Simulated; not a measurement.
# YS: projected density of states with r2SCAN

The system is YS.

```
Y S
1.0
     0.00000    2.74365    2.74365
     2.74365    0.00000    2.74365
     2.74365    2.74365    0.00000
Y S
1 1
Direct
  0.50000 0.50000 0.50000
  0.00000 0.00000 0.00000
```

* Program: an electronic-structure code
* Task: projected density of states
* Functional: r2SCAN
* Potentials or basis: built-in PAW
* Cutoff: 500 eV (not typed: the program's choice for these potentials)
* k mesh: 5 × 5 × 5
* Occupations: fermi-dirac, width 0.05 eV
* Spin: no spin polarisation

```
Pressure                             : 2.2 GPa
Band gap on the k mesh               : none (metal or under the smearing width)
Density of states at the Fermi level : 0.92 states/eV per cell
```

Levels at points of the mesh, in eV from the Fermi level:
| k point | band 4 | band 5 | band 6 | band 7 | band 8 | band 9 | band 10 | band 11 | band 12 | band 13 |
| --- | --- | --- | --- | --- | --- | --- | --- | --- | --- | --- |
| (0.00, 0.00, 0.00) | -24.44 | -16.12 | -3.95 | -3.95 | -3.95 | -0.23 | -0.23 | -0.23 | 0.65 | 0.65 |

States per cell in windows of 1 eV (zero at the Fermi level; states under -8 eV left out):
| from (eV) | total | Y 4d | S 3p | Y 5s | S 3s | Y 4p |
| --- | --- | --- | --- | --- | --- | --- |
| -8.0 | 0.23 | 0.05 | 0.14 | 0.03 | 0.00 | 0.00 |
| -7.0 | 1.61 | 0.27 | 1.14 | 0.15 | 0.01 | 0.03 |
| -6.0 | 3.20 | 0.68 | 2.43 | 0.01 | 0.01 | 0.05 |
| -5.0 | 0.96 | 0.13 | 0.81 | 0.00 | 0.00 | 0.01 |
| -4.0 | 0.00 | 0.00 | 0.00 | 0.00 | 0.00 | 0.00 |
| -3.0 | 0.01 | 0.01 | 0.00 | 0.00 | 0.00 | 0.00 |
| -2.0 | 0.26 | 0.23 | 0.02 | 0.00 | 0.00 | 0.00 |
| -1.0 | 0.63 | 0.52 | 0.06 | 0.01 | 0.00 | 0.00 |
| 0.0 | 1.03 | 0.83 | 0.09 | 0.02 | 0.01 | 0.00 |
| 1.0 | 1.33 | 1.06 | 0.07 | 0.04 | 0.02 | 0.00 |
| 2.0 | 2.47 | 1.95 | 0.17 | 0.11 | 0.07 | 0.00 |
| 3.0 | 2.96 | 2.07 | 0.23 | 0.24 | 0.12 | 0.00 |
| 4.0 | 1.56 | 0.67 | 0.17 | 0.23 | 0.11 | 0.00 |
| 5.0 | 0.88 | 0.24 | 0.11 | 0.15 | 0.02 | 0.00 |
| 6.0 | 0.96 | 0.27 | 0.12 | 0.09 | 0.01 | 0.00 |
| 7.0 | 1.44 | 0.18 | 0.10 | 0.13 | 0.01 | 0.00 |

Run time: 2 s on 2 threads of Arm Neoverse V1, with other jobs on the host, peak memory 0.39 GiB.

Caveat: the k mesh is coarse (spacing up to 0.40 Å⁻¹), so the values aren't converged; the PAW data sets come from PBE, with cores solved anew for the run's functional, which leaves a small shift of forces and pressure; the density of states is complete only up to the lowest level of the last band computed.
